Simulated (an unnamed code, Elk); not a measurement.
# KI (Fm-3m): two all-electron programs compared

```
K I
1.0
     0.00000    3.53277    3.53277
     3.53277    0.00000    3.53277
     3.53277    3.53277    0.00000
K I
1 1
Direct
  0.00000 0.00000 0.00000
  0.50000 0.50000 0.50000
```

Cell and positions are as listed in the database, not relaxed. Both programs use LDA, scalar-relativistic bands, a 6×6×6 mesh for the density and a 12×12×12 mesh for the levels. Elk 11.2.3 with local patches: APW+lo, RKmax 7.5, extra and conduction local orbitals on the fine mesh. The unnamed code: LAPW with a basis error target of 1 meV/atom.

(1) Elk gives a gap of 3.606 eV and a least direct gap of 3.606 eV on the mesh. What does the unnamed code give?

(2) How do the interband spectra along x compare, as means of ε₂ over windows of 3 eV (independent particles; Gaussian lines of σ = 0.15 eV in the unnamed code, Lorentzian lines of half width 0.11 eV in Elk)?

(3) How do the band masses at Γ compare (mₑ, negative for holes; Cartesian directions; Elk from fits to levels on short lines; the unnamed code from band slopes)?

Answers

(1) 3.605 and 3.605 eV: differences of -1 and -1 meV.

(2) 

```json
{"window (eV)": "3 to 6", "Elk": "1.99", "unnamed code": "2.06", "unnamed code/Elk": "1.04"}
{"window (eV)": "6 to 9", "Elk": "4.05", "unnamed code": "4.21", "unnamed code/Elk": "1.04"}
{"window (eV)": "9 to 12", "Elk": "0.88", "unnamed code": "0.79", "unnamed code/Elk": "0.91"}
{"window (eV)": "12 to 15", "Elk": "0.83", "unnamed code": "0.84", "unnamed code/Elk": "1.02"}
{"window (eV)": "15 to 18", "Elk": "0.43", "unnamed code": "0.41", "unnamed code/Elk": "0.97"}
{"window (eV)": "18 to 21", "Elk": "0.93", "unnamed code": "0.96", "unnamed code/Elk": "1.03"}
{"window (eV)": "21 to 24", "Elk": "0.71", "unnamed code": "0.71", "unnamed code/Elk": "1.01"}
{"window (eV)": "24 to 27", "Elk": "0.24", "unnamed code": "0.24", "unnamed code/Elk": "0.98"}
```

Lorentzian tails move some weight between windows, most of all next to a gap or a strong peak.

(3) 

| side | direction | branch from the edge | Elk | unnamed code |
| --- | --- | --- | --- | --- |
| valence | 100 | 3 | -0.431 | -0.431 |
| valence | 100 | 2 | -2.49 | -2.49 |
| valence | 100 | 1 | -2.49 | -2.49 |
| conduction | 100 | 1 | 0.312 | 0.312 |
| valence | 110 | 3 | -0.438 | -0.438 |
| valence | 110 | 2 | -2.28 | -2.27 |
| valence | 110 | 1 | -2.5 | -2.49 |
| conduction | 110 | 1 | 0.312 | 0.312 |
| valence | 111 | 3 | -0.441 | -0.44 |
| valence | 111 | 2 | -2.34 | -2.34 |
| valence | 111 | 1 | -2.34 | -2.34 |
| conduction | 111 | 1 | 0.312 | 0.312 |

Keep in mind: no spin-orbit coupling on heavy atoms; semilocal gaps are low, and what follows the gap (onsets, screening, light masses) shifts with it; without spin-orbit coupling, bands that meet at the valence top are not the light and heavy holes of experiment.

Run times (inputs of 2 atoms), wall time on one thread of Arm Neoverse V1 or Arm Neoverse V2: LDA band structure in the unnamed code, 80 s. The times give a sense of scale. The hosts were shared, so the times are rough. The unnamed code was a development build.
